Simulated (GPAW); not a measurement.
Ag:

```xyz
1
Lattice="0.0000 2.0427 2.0427 2.0427 0.0000 2.0427 2.0427 2.0427 0.0000" Properties=species:S:1:pos:R:3 pbc="T T T"
Ag    0.0000    0.0000    0.0000
```

| Quantity | Value |
| --- | --- |
| Program | GPAW 26.7.0 |
| Task | relaxation of cell and atoms |
| Functional | RPBE |
| Dispersion | D3(BJ) |
| Potentials or basis | the program's PAW data sets (release 1.2.1) made for this functional |
| Cutoff | 600 eV |
| Basis | pw |
| k mesh | 11 × 11 × 11 |
| Occupations | fermi-dirac, width 0.05 eV |
| Spin | no spin polarisation |

At the start: pressure -26.1 GPa; volume 17.05 Å³/atom.

Q: How do energy, volume and symmetry change on relaxing?

A: Over 5 steps the energy falls by 283.4 meV/atom and the volume is 14.20 Å³/atom (-16.7 %); space group Fm-3m (No. 225, to 0.05 Å).

The path:
```
step  energy change (eV)  largest force (eV/Å)  pressure (GPa)  volume (Å³)
   1              0.0000                0.0000          -26.14        17.05
   2             -0.2443                0.0000          -12.52        15.13
   3             -0.2772                0.0000            5.98        13.86
   4             -0.2834                0.0000           -0.58        14.23
   5             -0.2834                0.0000           -0.02        14.20
```

Final structure:
```
Ag
1.0
     0.00000    1.92186    1.92186
     1.92186    0.00000    1.92186
     1.92186    1.92186    0.00000
Ag
1
Direct
  0.00000 0.00000 0.00000
```

Caveat: the real-space grid changes only in steps as the cell moves; the volume moved by over 15 % at a fixed basis, so the end points are rough; the volume moved by -17 % from the deposited cell, more than functionals usually miss; pairwise dispersion overbinds metals, which lowers pressure and volume.

Timing: the RPBE+D3(BJ) cell relaxation behind this took 35 s of wall time on one thread of Arm Neoverse V2. The host was shared, so the time is rough.
